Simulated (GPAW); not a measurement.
# EuZn2P2 (P-3m1) in GPAW: equation of state with LDA

Aim: the equation of state of EuZn2P2 with LDA.

All numbers are computed with GPAW 26.7.0; they aren't measurements. Logs are shortened: lines on timing, memory, paths and dates and some standing lists are left out, and cuts for length are marked. The log counts tension as positive stress, the text compression.

### Step 1. The structure

The structure is trigonal, space group P-3m1 (No. 164). Conventional cell: a = 4.064 Å, b = 4.064 Å, c = 6.911 Å, α = 90.00°, β = 90.00°, γ = 120.00°. Eu (site symmetry -3m) has 6 P at 3.00 Å as nearest neighbours. Zn (site symmetry 3m) is surrounded by 4 P at 2.44 to 2.51 Å. P (site symmetry 3m) is surrounded by 4 Zn at 2.44 to 2.51 Å.

The cell is a database's computed one.

### Step 2. Equation of state, LDA, collinear spin, ferromagnetic start

The input, run.py:

```python
from ase import Atoms
from ase.eos import EquationOfState
from ase.io import Trajectory
from ase.units import GPa
from ase.parallel import parprint
from gpaw import GPAW, PW

atoms = Atoms(['Eu', 'Zn', 'Zn', 'P', 'P'],
              cell=[[4.0641881185, 0.0, 0.0],
                    [-2.0320940593, 3.5196901564, 0.0],
                    [0.0, 0.0, 6.91072704]],
              scaled_positions=[[0.0, 0.0, 0.0],
                                [0.3333333333, 0.6666666667, 0.63405857],
                                [0.6666666667, 0.3333333333, 0.36594143],
                                [0.3333333333, 0.6666666667, 0.27023382],
                                [0.6666666667, 0.3333333333, 0.72976618]],
              pbc=True)
atoms.set_initial_magnetic_moments([7.0, 0.0, 0.0, 0.0, 0.0])

traj = Trajectory('eos.traj', 'w')
volumes, energies = [], []
for x in [0.94, 0.96, 0.98, 1.0, 1.02, 1.04, 1.06]:
    a = atoms.copy()
    a.set_cell(atoms.cell * x**(1 / 3), scale_atoms=True)
    calc = GPAW(mode=PW(800),
                xc='LDA',
                kpts={'size': (5, 5, 3), 'gamma': True},
                occupations={'name': 'fermi-dirac', 'width': 0.05},
                nbands=45,
                convergence={'density': 1e-05, 'energy': 1e-05},
                maxiter=150,
                txt=f'eos-{x:.2f}.txt')
    a.calc = calc
    energies.append(a.get_potential_energy(force_consistent=True))
    volumes.append(a.get_volume())
    p = -a.get_stress()[:3].mean() / GPa
    calc.write(f'eos-{x:.2f}.gpw')
    traj.write(a)
    parprint(f'{x:.2f} {volumes[-1]:10.4f} A^3 {energies[-1]:14.6f} eV {p:9.3f} GPa', flush=True)

v0, e0, B = EquationOfState(volumes, energies, eos='birchmurnaghan').fit()
parprint(f'V0 = {v0:.4f} A^3, E0 = {e0:.6f} eV, B0 = {B / GPa:.2f} GPa')
```

Potentials or basis: the program's PAW data sets (release 1.2.1) made for this functional, pw.

Run with:

```
$ OMP_NUM_THREADS=1 mpirun -n 4 gpaw python run.py
```

The log of the run:

```text
__  _  _
 | _ |_)|_||  |
 |__||  | ||/\| - 26.7.0

Input parameters:
  mode=PW(ecut=800.0),
  convergence={'density': 1e-05, 'energy': 1e-05},
  kpts=MonkhorstPack(size=(5, 5, 3), gamma=True),
  maxiter=150,
  nbands=45,
  occupations=Occupations(name='fermi-dirac', width=0.05),
  xc=XC(name='LDA')

Diagonalizing LCAO Hamiltonian
Converting LCAO to pw mode

             P
         Zn

             Zn
         P

       Eu

Atoms  # Å, Bohr magnetons
|   | symbol |         x |        y |        z |    initial magnetic moments |
|---|--------|-----------|----------|----------|-----------------------------|
| 0 |     Eu |  0.000000 | 0.000000 | 0.000000 | ( 0.0000,  0.0000,  7.0000) |
| 1 |     Zn | -0.000000 | 2.298560 | 4.292356 | ( 0.0000,  0.0000,  0.0000) |
| 2 |     Zn |  1.990611 | 1.149280 | 2.477296 | ( 0.0000,  0.0000,  0.0000) |
| 3 |      P | -0.000000 | 2.298560 | 1.829389 | ( 0.0000,  0.0000,  0.0000) |
| 4 |      P |  1.990611 | 1.149280 | 4.940263 | ( 0.0000,  0.0000,  0.0000) |

Unit cell  # Å
| periodic |         x |        y |        z |  lengths |     angles |
|----------|-----------|----------|----------|----------|------------|
|      yes |  3.981222 | 0.000000 | 0.000000 | 3.981222 |  90.000000 |
|      yes | -1.990611 | 3.447840 | 0.000000 | 3.981222 |  90.000000 |
|      yes |  0.000000 | 0.000000 | 6.769652 | 6.769652 | 120.000000 |

Number of symmetries: 12
Symmetry operations  # r_c * U_cc + t_c -> r_c
|    | kind |            matrix            |
|----|------|------------------------------|
|  0 |  σ   |  1, 1, 0,  0,-1, 0,  0, 0, 1 |
|  1 |  S6  |  1, 1, 0, -1, 0, 0,  0, 0,-1 |
|  2 |  E   |  1, 0, 0,  0, 1, 0,  0, 0, 1 |
|  3 |  C2  |  1, 0, 0, -1,-1, 0,  0, 0,-1 |
|  4 |  C2  |  0, 1, 0,  1, 0, 0,  0, 0,-1 |
|  5 |  C3  |  0, 1, 0, -1,-1, 0,  0, 0, 1 |
|  6 |  S6  |  0,-1, 0,  1, 1, 0,  0, 0,-1 |
|  7 |  σ   |  0,-1, 0, -1, 0, 0,  0, 0, 1 |
|  8 |  σ   | -1, 0, 0,  1, 1, 0,  0, 0, 1 |
|  9 |  i   | -1, 0, 0,  0,-1, 0,  0, 0,-1 |
| 10 |  C3  | -1,-1, 0,  1, 0, 0,  0, 0, 1 |
| 11 |  C2  | -1,-1, 0,  0, 1, 0,  0, 0,-1 |

BZ-sampling:
  Number of BZ points: 75
  Number of IBZ points: 12

  Monkhorst-Pack size: [5, 5, 3]
  Monkhorst-Pack shift: [0, 0, 0]

K-points  # in reciprocal-cell coordinates
|     |                                coordinates |     weight |
|-----|--------------------------------------------|------------|
|   0 | (  0.00000000,   0.00000000,   0.00000000) | 0.01333333 |
|   1 | (  0.00000000,   0.00000000,   0.33333333) | 0.02666667 |
|   2 | (  0.20000000,   0.00000000,  -0.33333333) | 0.08000000 |
|   3 | (  0.20000000,   0.00000000,   0.00000000) | 0.08000000 |
|   4 | (  0.20000000,   0.00000000,   0.33333333) | 0.08000000 |
|   5 | (  0.40000000,  -0.20000000,   0.00000000) | 0.08000000 |
|   6 | (  0.40000000,  -0.20000000,   0.33333333) | 0.16000000 |
|   7 | (  0.40000000,   0.00000000,  -0.33333333) | 0.08000000 |
|   8 | (  0.40000000,   0.00000000,   0.00000000) | 0.08000000 |
|   9 | (  0.40000000,   0.00000000,   0.33333333) | 0.08000000 |
| ... |                                            |            |
|  11 | (  0.40000000,   0.40000000,   0.33333333) | 0.16000000 |

Plane wave coefficients: 4792
Cutoff: 800.0 eV

Spin-components: 2 (collinear spins)
Bands:           45
Projectors:      30
Spin-degeneracy: 1
Datatype:        complex128

Parallelization:
  kpt:    4
  domain: 1
  band:   1

Density:
  Valence electrons: 51.0
  Components: 2
  Grid points: [27 27 45]
  Charge: 0.0  # |e|

Potential:
  Grid points: [27 27 45]

species:
  Eu:
    name:    Europium
    Z:       63.0
    valence: 17
    core:    46
    charge:  0.0  # [|e|]
    compensation charges:
      type: gauss
      rc: 0.35  # [Å]
      lmax: 2
    cutoffs:
      filter: 1.17  # [Å]
      core: 1.91  # [Å]
    projectors
    | kind |    occ | energy [eV] | rcut [Å] |
    |------|--------|-------------|----------|
    |   5s |  2.000 |     -44.795 |    1.164 |
    |   6s |  2.000 |      -3.765 |    1.164 |
    |   5p |  6.000 |     -23.876 |    1.164 |
    |   6p |  0.000 |      -1.244 |    1.164 |
    |   5d |  0.000 |      -1.713 |    1.164 |
    |   4f |  7.000 |      -2.913 |    1.164 |
    |    d |        |      25.499 |    1.164 |
    |    f |        |      24.299 |    1.164 |

    Using partial waves for Eu as LCAO basis

  Zn:
    name:    Zinc
    Z:       30.0
    valence: 12
    core:    18
    charge:  0.0  # [|e|]
    compensation charges:
      type: gauss
      rc: 0.37  # [Å]
      lmax: 2
    cutoffs:
      filter: 2.14  # [Å]
      core: 2.28  # [Å]
    projectors
    | kind |    occ | energy [eV] | rcut [Å] |
    |------|--------|-------------|----------|
    |   4s |  2.000 |      -6.218 |    1.286 |
    |   4p |  0.000 |      -1.230 |    1.270 |
    |   3d | 10.000 |     -10.426 |    1.180 |
    |    s |        |      20.994 |    1.286 |
    |    p |        |      25.981 |    1.270 |
    |    d |        |      16.786 |    1.180 |

    Using partial waves for Zn as LCAO basis

  P:
    name:    Phosphorus
    Z:       15.0
    valence: 5
    core:    10
    charge:  0.0  # [|e|]
    compensation charges:
      type: gauss
      rc: 0.30  # [Å]
      lmax: 2
    cutoffs:
      filter: 1.69  # [Å]
      core: 1.81  # [Å]
    projectors
    | kind |    occ | energy [eV] | rcut [Å] |
    |------|--------|-------------|----------|
    |   3s |  2.000 |     -14.015 |    0.953 |
    |   3p |  3.000 |      -5.596 |    0.953 |
    |    s |        |      13.197 |    0.953 |
    |    p |        |      21.615 |    0.953 |
    |    d |        |       0.000 |    0.953 |

    Using partial waves for P as LCAO basis

Reference energy: -411000.945924  # eV

eigensolver:
  PPCG
  Converge bands: occupied
  niter=2

density mixing:
  MSR1-Mixer
  Pratt-step length: 0.05
  Maximum mixing coefficient: 0.75
  Old densities: 10
  SVD Regularization: 0.005
  Good broyden scale: 1.0
  Trust region scale: 1.0
  Backstep threshold: 4.0
  History deletion threshold: 6.0
  Fourier metric: weight=20.0, sigma=0.015

occupation numbers:
  Fermi-Dirac:
    width: 0.0500  # eV

poisson solver:
  ecut: 6400.0  # eV

xc functional:
  name: None

convergence criteria:
- Maximum integral of absolute [dens]ity change: 1e-05 electrons / valence electron
- Maximum [total energy] change in last 3 cyles: 1e-05 eV / valence electron
- Maximum integral of absolute [eigenst]ate change: 4e-08 eV^2 / valence electron
maximum number of iterations: 150

SCF iterations
|iter     | |      energy | eigst |  dens |  magmom |
|---------|-|-------------|-------|-------|---------|
|iter:   1| |  -31.966663 | +0.60 |       |  +7.0062|
|iter:   2| |  -30.873363 | -0.83 | -0.91 |  +6.9486|
|iter:   3| |  -30.500521 | -2.15 | -1.24 |  +6.9514|
|iter:   4| |  -29.948451 | -1.57 | -1.29 |  +6.9590|
|iter:   5| |  -29.872143 | -2.11 | -1.47 |  +6.9691|
|iter:   6| |  -29.846651 | -3.03 | -1.62 |  +6.9771|
|iter:   7| |  -29.840427 | -3.94 | -1.92 |  +6.9750|
|iter:   8| |  -29.839640 | -3.99 | -2.23 |  +6.9864|
|iter:   9| |  -29.839829 | -5.19 | -2.88 |  +6.9908|
|iter:  10| |  -29.840083c| -5.34 | -3.23 |  +6.9932|
|iter:  11| |  -29.840101c| -6.97 | -3.64 |  +6.9928|
|iter:  12| |  -29.840064c| -7.29 | -3.91 |  +6.9931|
|iter:  13| |  -29.840064c| -7.53c| -4.57 |  +6.9935|
|iter:  14| |  -29.840064c| -8.36c| -4.92 |  +6.9939|
|iter:  15| |  -29.840064c| -8.43c| -5.69c|  +6.9939|

Converged in 15 steps
Energy contributions relative to reference atoms: (reference = -411000.945924)

Energy contributions:
  Kinetic:          17.102901
  Coulomb:         -11.241644
  Zero:              0.230114
  External:          0.000000
  Xc:              -35.919460
  Entropy:          -0.023950
  Spinorbit:         0.000000
  ----------------------------
  Free energy:     -29.852039
  Extrapolated:    -29.840064

dipole moment: (-11.047599, -19.135002, -37.570573)  # |e|*Ang

Total magnetic moment: (0.000000, 0.000000, 6.993887)

Local magnetic moments
|        x |        y |         z |
|----------|----------|-----------|
| 0.000000 | 0.000000 |  6.552245 |  # Eu   0
| 0.000000 | 0.000000 |  0.008930 |  # Zn   1
| 0.000000 | 0.000000 |  0.008930 |  # Zn   2
| 0.000000 | 0.000000 | -0.015563 |  # P    3
| 0.000000 | 0.000000 | -0.015563 |  # P    4

Fermi level: 7.891
Eigenvalues  # (at kpt = [0.000, 0.000, 0.000])
| band index |      eig [eV] | occ [0-1] |      eig [eV] | occ [0-1] |
|------------|---------------|-----------|---------------|-----------|
|          0 |       -33.244 |     1.000 |       -30.362 |     1.000 |
|        ... |               |           |               |           |
|         16 |         1.783 |     1.000 |         1.945 |     1.000 |
|         17 |         5.730 |     1.000 |         5.851 |     1.000 |
|         18 |         5.730 |     1.000 |         5.851 |     1.000 |
|         19 |         6.727 |     1.000 |         7.303 |     1.000 |
|         20 |         6.829 |     1.000 |         7.315 |     1.000 |
|         21 |         6.829 |     1.000 |         7.315 |     1.000 |
[... 8 lines left out ...]
|         30 |         8.765 |     0.000 |        11.324 |     0.000 |
|         31 |         9.403 |     0.000 |        11.734 |     0.000 |
|        ... |               |           |               |           |
|         44 |        18.241 |     0.000 |        18.673 |     0.000 |

No gap
No difference between direct/indirect transitions

Stress tensor  # eV/Ang^3
|        x |        y |         z |
|----------|----------|-----------|
| 0.006431 | 0.000000 |  0.000000 |
| 0.000000 | 0.006431 | -0.000000 |
| 0.000000 | 0.000000 |  0.013009 |

# Writing to eos-0.94.gpw (mode='')
```

Run time: 12 min. Hardware: 4 MPI ranks of Intel Xeon at 2.50GHz (Skylake/Cascade Lake), shared host; peak memory 0.51 GiB.

What came out:

```yaml
Equilibrium_volume: "18.29 Å³/atom (rough: see the caveat)"
Bulk_modulus_at_fixed_shape_and_positions: 89 GPa (rough)
```

Energy against volume, from the lowest point:
```
volume (Å³/atom)  energy (meV/atom)
          18.585               0.00
          18.980               5.38
          19.376              14.48
          19.771              26.87
          20.167              42.14
          20.562              59.91
          20.957              79.83
```

Caveat: one-centre terms of the f shell are cut off; the minimum lies near or beyond the end of the volumes run; the cell was scaled at fixed shape and fractional positions, which overstates the stiffness of a crystal with free parameters, most of all of layers and chains; spin-orbit coupling is left out, which moves the levels of the heavy elements; without U or exact exchange the f levels are misplaced, which can close gaps and shift moments and volumes. The state reached can hang on the start; a lower one may exist.
